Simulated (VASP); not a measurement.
# CdO (Monteponite) (Fm-3m) in VASP: notebook, part 2 of 2

VASP 6.6.1. The steps go on from the part before.

## (3) Single point, LDA

File INCAR:

```
SYSTEM = CdO
ALGO     = Normal         ! electronic algorithm
EDIFF    = 1E-6           ! SCF threshold, eV
ENCUT    = 300            ! plane-wave cutoff, eV
GGA      = CA             ! functional
ISIF     = 2              ! what is computed and relaxed
ISMEAR   = -1             ! smearing method
KPAR     = 4            
LASPH    = .TRUE.         ! aspherical terms in the spheres
LCHARG   = .FALSE.        ! write CHGCAR
LREAL    = .FALSE.        ! projectors in reciprocal space
LWAVE    = .FALSE.        ! write WAVECAR
NBANDS   = 16             ! bands
NELM     = 60             ! most SCF steps
PREC     = Accurate       ! precision mode
SIGMA    = 0.05           ! smearing width, eV
```

File KPOINTS:

```
k-points
0
G
  5 5 5
  0 0 0
```

File POSCAR:

```
CdO
1.0
    0.0000000000      2.3495000000      2.3495000000
    2.3495000000      0.0000000000      2.3495000000
    2.3495000000      2.3495000000      0.0000000000
Cd O
1 1
Direct
    0.0000000000      0.0000000000      0.0000000000
    0.5000000000      0.5000000000      0.5000000000
```

Potentials or basis: VASP PAW LDA potentials, release 64 (Cd, O).

Started as:

```
> cat potpaw_LDA.64/Cd/POTCAR potpaw_LDA.64/O/POTCAR > POTCAR
> mpirun -np 4 vasp_std > vasp.out
```

Run time: 1.7 s. Hardware: 4 MPI ranks of Intel Xeon Platinum 8488C (Sapphire Rapids), shared host; peak memory 0.11 GiB.

The run converged, but a check on its numbers failed (symmetry, net force, bounds or a known fault of this set-up), so they aren't taken as properties of the crystal.

Caveat: the k mesh is coarse (spacing up to 0.46 Å⁻¹), so the values aren't converged; the cutoff lies under the usual one of these potentials, so the numbers hold a large basis-set error; the pressure on the cell as given is tens of GPa; this crystal is a semiconductor, whose small gap the functional closes, so the metal is an error of the method.

## (4) Single point, LDA

INCAR: that of step 3 with these lines changed.

```diff
@@ -3,3 +3,3 @@
 EDIFF    = 1E-6           ! SCF threshold, eV
-ENCUT    = 300            ! plane-wave cutoff, eV
+ENCUT    = 520            ! plane-wave cutoff, eV
 GGA      = CA             ! functional
```

File KPOINTS:

```
k-points
0
G
  11 11 11
  0 0 0
```

POSCAR is that of step 3.

Potentials or basis: VASP PAW LDA potentials, release 64 (Cd, O).

Started as:

```
> cat potpaw_LDA.64/Cd/POTCAR potpaw_LDA.64/O/POTCAR > POTCAR
> mpirun -np 4 vasp_std > vasp.out
```

OUTCAR:

```text
SYSTEM = CdO
   EDIFF = 1E-6
   ENCUT = 520
   GGA = CA
   ISIF = 2
   ISMEAR = -1
   LASPH = .TRUE.
   LREAL = .FALSE.
   NELM = 60
   PREC = Accurate

 ion  position               nearest neighbor table
   1  0.000  0.000  0.000-   2 2.35   2 2.35   2 2.35   2 2.35   2 2.35   2 2.35
   2  0.500  0.500  0.500-   1 2.35   1 2.35   1 2.35   1 2.35   1 2.35   1 2.35

  LATTYP: Found a face centered cubic cell.
 ALAT       =     4.6990000000

  Lattice vectors:

 A1 = (   0.0000000000,   2.3495000000,   2.3495000000)
 A2 = (   2.3495000000,   0.0000000000,   2.3495000000)
[... 627 lines left out ...]
      5      -4.6639      2.00000
      6      -4.3610      2.00000
[... 8 lines left out ...]
     15      20.5604      0.00000
     16      22.4449      0.00000

 [... further k-points ...]
[... 5 lines left out ...]
  --------------------------------------------------------------------------------------
  -------------------------------------------------------------------------------------
  Total       -0.7011881     -0.7011881     -0.7011881     -0.0000000     -0.0000000      0.0000000
  in kB      -43.3100580    -43.3100580    -43.3100580     -0.0000000     -0.0000000      0.0000000
  external PRESSURE =     -43.3100580 kB  Pullay stress =       0.0000000 kB

 VOLUME and BASIS-vectors are now :
 -----------------------------------------------------------------------------
  energy-cutoff  :      520.00
  volume of cell :       25.94
      direct lattice vectors                 reciprocal lattice vectors
     0.000000000  2.349500000  2.349500000    -0.212811236  0.212811236  0.212811236
     2.349500000  0.000000000  2.349500000     0.212811236 -0.212811236  0.212811236
     2.349500000  2.349500000  0.000000000     0.212811236  0.212811236 -0.212811236

 POSITION                                       TOTAL-FORCE (eV/Angst)
 -----------------------------------------------------------------------------------
      0.00000      0.00000      0.00000        -0.000000     -0.000000     -0.000000
      2.34950      2.34950      2.34950         0.000000      0.000000      0.000000
 -----------------------------------------------------------------------------------
    total drift:                                0.000000      0.000000      0.000000

  FREE ENERGIE OF THE ION-ELECTRON SYSTEM (eV)
  ---------------------------------------------------
  free  energy   TOTEN  =        -9.3312593717 eV

  energy  without entropy=       -9.3307802929  energy(sigma->0) =       -9.33101983
```

OSZICAR:

```text
N       E                     dE             d eps       ncg     rms          rms(c)
DAV:   1     0.107880524630E+03    0.10788E+03   -0.10502E+04  1968   0.116E+03
DAV:   2    -0.780483094099E+01   -0.11569E+03   -0.10559E+03  2024   0.282E+02
DAV:   3    -0.110109825727E+02   -0.32062E+01   -0.31994E+01  2168   0.509E+01
DAV:   4    -0.110188699864E+02   -0.78874E-02   -0.78873E-02  2248   0.246E+00
DAV:   5    -0.110188934753E+02   -0.23489E-04   -0.23489E-04  2232   0.120E-01    0.104E+01
DAV:   6    -0.943095411579E+01    0.15879E+01   -0.45309E+00  2440   0.367E+01    0.936E+00
DAV:   7    -0.936343799424E+01    0.67516E-01   -0.64109E-01  1928   0.784E+00    0.481E+00
DAV:   8    -0.933494955013E+01    0.28488E-01   -0.12409E-01  1880   0.289E+00    0.682E-01
DAV:   9    -0.933130846100E+01    0.36411E-02   -0.69413E-03  2296   0.851E-01    0.133E-01
DAV:  10    -0.933125616368E+01    0.52297E-04   -0.93750E-04  1896   0.283E-01    0.585E-02
DAV:  11    -0.933126074810E+01   -0.45844E-05   -0.33893E-05  2312   0.677E-02    0.101E-02
DAV:  12    -0.933125936439E+01    0.13837E-05   -0.41650E-06  1960   0.270E-02    0.268E-03
DAV:  13    -0.933125937171E+01   -0.73192E-08   -0.29330E-07  1112   0.503E-03
   1 F= -.93312594E+01 E0= -.93310198E+01  d E =-.479079E-03
```

It took 6.7 s on 4 MPI ranks of Intel Xeon Platinum 8488C (Sapphire Rapids), shared host; peak memory 0.14 GiB.

Results:

```yaml
Free_energy: -9.3313 eV
Pressure: -4.3 GPa
Band_gap_on_the_k_mesh: none (metal or under the smearing width)
```

Levels at points of the mesh, in eV from the Fermi level:
| k point | band 7 | band 8 | band 9 | band 10 | band 11 | band 12 |
| --- | --- | --- | --- | --- | --- | --- |
| (0.00, 0.00, 0.00) | -1.54 | -1.54 | -1.54 | -0.68 | 14.64 | 16.70 |

Caveat: this crystal is a semiconductor, whose small gap the functional closes, so the metal is an error of the method.
